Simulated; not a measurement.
Calculated ¹⁷O NMR of the central transition for CaZnSi2O6

Cell: a Materials Project structure (computed, not necessarily an observed phase), taken as it stands.

Space group C2/c (No. 15); a = 9.9643, b = 9.0983, c = 5.3247 Å, β = 106.32°.

```
site  Wyckoff  site symmetry       x       y       z
  Ca       4e              2  0.5000  0.2027  0.2500
  Zn       4e              2  0.5000  0.5960  0.2500
  Si       8f              1  0.2862  0.0921  0.7307
  O9       8f              1  0.3489  0.0175  0.4971
 O13       8f              1  0.3613  0.2470  0.8234
 O17       8f              1  0.1164  0.9105  0.1439
```

One atom of each set is listed; the run and its k-mesh use a cell of 20 atoms with edges of 6.75, 6.75, 5.32 Å.

Level of theory: DFT, r2SCAN, plane waves and PAW, scalar-relativistic, 500 eV cutoff, Γ-centred 3×3×4 k-points, Fermi–Dirac smearing 0.02 eV.

¹⁷O has I = 5/2 and Q = -25.58 mb (Pyykkö 2018); at 21.1 T its Larmor frequency is ν₀ = 121.8 MHz. Only the quadrupole interaction is simulated: positions count from each site's isotropic chemical shift, and J coupling is left out, as are shift anisotropy and dipolar coupling, which fast spinning averages.

Q: Simulate the second-order pattern (fast magic-angle spinning, Gaussian broadening 0.03 kHz) of site O17 (1 Si at 1.62 Å, 2 Zn at 2.09–2.21 Å; also 1 Ca at 2.37 Å).

A: The calculation gives C_Q = -3.24 MHz and η = 0.44, so ν_Q = 0.486 MHz and the centre of gravity lies at -4.51 ppm (-0.549 kHz).

| offset (kHz) | height |
| --- | --- |
| -1.397 | 0 |
| -1.352 | 1 |
| -1.306 | 8 |
| -1.260 | 9 |
| -1.214 | 9 |
| -1.169 | 9 |
| -1.123 | 9 |
| -1.077 | 10 |
| -1.032 | 16 |
| -0.986 | 31 |
| -0.940 | 34 |
| -0.894 | 37 |
| -0.849 | 42 |
| -0.803 | 49 |
| -0.757 | 81 |
| -0.711 | 98 |
| -0.666 | 74 |
| -0.620 | 67 |
| -0.574 | 65 |
| -0.529 | 66 |
| -0.483 | 69 |
| -0.437 | 77 |
| -0.391 | 100 |
| -0.346 | 83 |
| -0.300 | 66 |
| -0.254 | 58 |
| -0.208 | 53 |
| -0.163 | 49 |
| -0.117 | 46 |
| -0.071 | 33 |
| -0.026 | 2 |
| 0.020 | 0 |

At O17 V_zz points along its shortest bond, to Si (within 10°).

At this cell the r2SCAN pressure is -6 GPa, so with r2SCAN the cell would shrink if it were relaxed. The entry's cell may itself be off. The largest force is 0.4 eV/Å, so the atoms aren't at the calculated equilibrium and relaxing them would move these values.

The run behind this (20 atoms in its input) needed 53 s of wall time on one thread of Intel Xeon Platinum 8488C (Sapphire Rapids). Command: `dft run input.yaml --threads 1 --pin off --max-ram 2560MiB --backend cpu --events-out ev --progress --plain --runs-dir out`. The host was shared with other jobs. The program was a development build.
